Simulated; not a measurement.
**InGaAs₂: how the free axis answers a strain**

InGaAs₂, P-4m2, a = 4.144 Å, c = 5.904 Å. The structure is a Materials Project entry; whether it is the stable form wasn't checked. The program: PBEsol, PAW, 420 eV, Γ-centred 12×12×10 mesh on 4 atoms, Gaussian smearing 0.10 eV; no spin polarisation. Series: uniaxial strain along c, with a, b and atoms relaxed; x is the strain in per cent. y is the change of a in per cent of 4.144 Å.

| x (%) | y (%) |
| --- | --- |
| -3.0 | ? |
| -2.0 | 0.69 |
| -1.0 | 0.33 |
| 0.0 | 0.00 |
| 1.0 | -0.37 |
| 2.0 | -0.69 |
| 3.0 | -1.01 |

Task: Fit y = c1 x + c2 x² to the other rows, say what c1 measures, and predict the missing y.

Result: Least squares on the rows shown. y = −0.3433 x + 0.001209 x². So −c1 = 0.343 is Poisson's ratio for this pair of axes. At x = -3.0 the fit asked for gives 1.04 %. The run gave 1.05 %, so the fit is 0.01 % too low, within the rms miss on the fitted rows (0.02 %).

Time and hardware: 7 of the runs behind this (inputs of 4 atoms) took 50 s to 2.9 min of wall time each (median 2.7 min), on one thread of AMD EPYC 7R43 (Zen 3) or Intel Xeon Platinum 8259CL (Skylake/Cascade Lake). The hosts were shared, and the program was a development build.
